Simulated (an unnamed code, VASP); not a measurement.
## CdF2: VASP beside the unnamed code

```
Cd F
1.0
     2.69400    2.69400    0.00000
    -2.69400    2.69400    0.00000
     0.00000    2.69400    2.69400
Cd F
1 2
Direct
  0.00000 0.00000 0.00000
  0.25000 0.75000 0.50000
  0.75000 0.25000 0.50000
```

Alike in both runs: task relaxation of cell and atoms; functional PBEsol; k mesh 12 × 12 × 12; occupations fermi-dirac, width 0.1 eV; no spin polarisation.

```csv
,VASP,unnamed code
version,VASP 6.6.1,unnamed code
potentials or method,"VASP PAW PBE potentials, release 64 (Cd, F)","PAW with the unnamed code's default frozen-core files, scalar-relativistic"
plane-wave cutoff (eV),600,420
valence electrons in the cell,26,34
```

```csv
,VASP,unnamed code,unnamed code less VASP
relaxed volume (Å³/atom),13.08,13.01,-0.070
relaxed cell length with the largest relative difference (Å),3.814,3.807,-0.0069
```

The two sets of potentials don't hold the same shells in valence.

Caveats: the PAW data sets were made with another functional, which shifts forces and pressure a little (VASP). Zero-point motion and thermal expansion aren't in these numbers. A k mesh can miss the band edges.

How long it took:

- unnamed code: 4 s of wall time on 1 thread of an Intel Xeon 6975P-C (Granite Rapids), started by `dft run input.yaml --threads 1 --pin off --max-ram 3072MiB --backend cpu --events-out ev --progress --plain --runs-dir out`.

Each run was timed once on a host shared with other jobs, which can slow it. The unnamed code's time covers its whole relaxation, of 3 steps. The unnamed code was a development build.
